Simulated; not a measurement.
What hybrid functionals make of CrAgSe₂

```yaml
crystal:
  lattice:
    - [1.85114, 1.06876, 6.99931]
    - [-1.85114, 1.06876, 6.99931]
    - [0.00000, -2.13752, 6.99931]
  atoms:
    - { symbol: Cr, position: [0.99540, 0.99540, 0.99540] }
    - { symbol: Ag, position: [0.14616, 0.14616, 0.14616] }
    - { symbol: Se, position: [0.26636, 0.26636, 0.26636] }
    - { symbol: Se, position: [0.72907, 0.72907, 0.72907] }
```

All runs: unnamed code, plane waves and PAW, scalar-relativistic (no spin–orbit coupling), 4×4×4 k-mesh, Gaussian smearing of 0.05 eV. Semilocal reference PBE, ferromagnetic start: gap 0.42 eV, pressure 2.3 GPa, largest spin moment 2.80 μB. The hybrids carry no U.

Problem. What gap and pressure does HSE06, ferromagnetic start give at this geometry?

Solution. Gap 1.03 eV, pressure 2.0 GPa.

Problem. And the other functionals?

Solution. 
```csv
functional,gap,pressure (GPa),largest spin moment in an atom's sphere (μB),cutoff (eV),core-seconds
"HSE06 + D3(BJ), ferromagnetic start",1.03 eV,-1.8,2.98,420,300
"HSE06, ferromagnetic start",1.03 eV,2.0,2.98,420,320
"PBE0, ferromagnetic start",1.70 eV,2.0,2.98,420,300
"PBE0-type hybrid with an exact-exchange fraction of 0.35, ferromagnetic start",2.30 eV,1.8,3.02,420,310
"r2SCAN50, ferromagnetic start",3.38 eV,1.8,3.06,500,580
```

In the PBE0 form the gap grows almost linearly with the exact-exchange fraction, by 0.53 eV for each tenth. HSE06 has the same quarter of exact exchange as PBE0 but screens its long-range part, and its gap is 0.66 eV narrower. On shared hosts the hybrid runs at the reference's cutoff took roughly 27 to 29 times the core time of the semilocal one on the same mesh, with some more bands.

Caveats: a switch of the dispersion coefficients is near; core times come from shared hosts and scatter; gaps are read on a coarse mesh; not tested for a lower state; only parallel moments were run, and the real order may differ, which changes gaps; stress loosely converged.

Hardware used for the timed runs behind this: 4 threads of Arm Neoverse V1. The machines were shared, and the program was a development build.
